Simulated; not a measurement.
Input of a run:

The input input.yaml:

```yaml
crystal:
  lattice:
    - [0.0, 2.7342916492, 2.7342916492]
    - [2.7342916492, 0.0, 2.7342916492]
    - [2.7342916492, 2.7342916492, 0.0]
  atoms:
    - { symbol: Se, position: [0.5, 0.5, 0.5] }
    - { symbol: Mn, position: [0.0, 0.0, 0.0], spin: 4.0 }
hamiltonian:
  xc: pbe
  pseudopotentials: { kind: paw }
magnetization:
  spin_polarized: true
kpoints:
  mp_grid: { grid: [8, 8, 8] }
scf:
  occupations: { method: fermi_dirac, width: 0.05 }
output:
  forces: true
  stress: true
relax:
  f_tol: 0.01
  max_steps: 40
  cell: { stress_tol: 0.05 }
```

Potentials or basis: built-in PAW.

Run with:

```sh
$ dft run input.yaml --threads 2 --pin off --max-ram 5632MiB --backend cpu --events-out ev --progress --plain --runs-dir out
```

Problem. What does it give for the net moment?

Solution. 4.67 μB per cell.

Problem. Predict the site moments.

Solution. Se +0.11; Mn +4.22 μB.

Step by step:
```tsv
step	energy change (eV)	largest force (eV/Å)	volume (Å³)
1	0.0000	0.0000	40.89
2	-0.0141	0.0000	38.91
3	-0.0145	0.0000	39.24
4	-0.0145	0.0000	39.21
5	-0.0141	0.0000	39.21
```

Caveat: the plane-wave basis is chosen anew once the cell has moved, so the energies of steps on either side of that aren't comparable; a cell with one magnetic atom can't hold antiferromagnetic order, which such compounds often take.

Time and hardware: the PBE cell relaxation behind this (2 atoms in its input) took 8.7 s of wall time on 2 threads of Arm Neoverse V1, with a peak memory of 0.34 GiB. The host was shared, so the time is rough. The program was a development build.
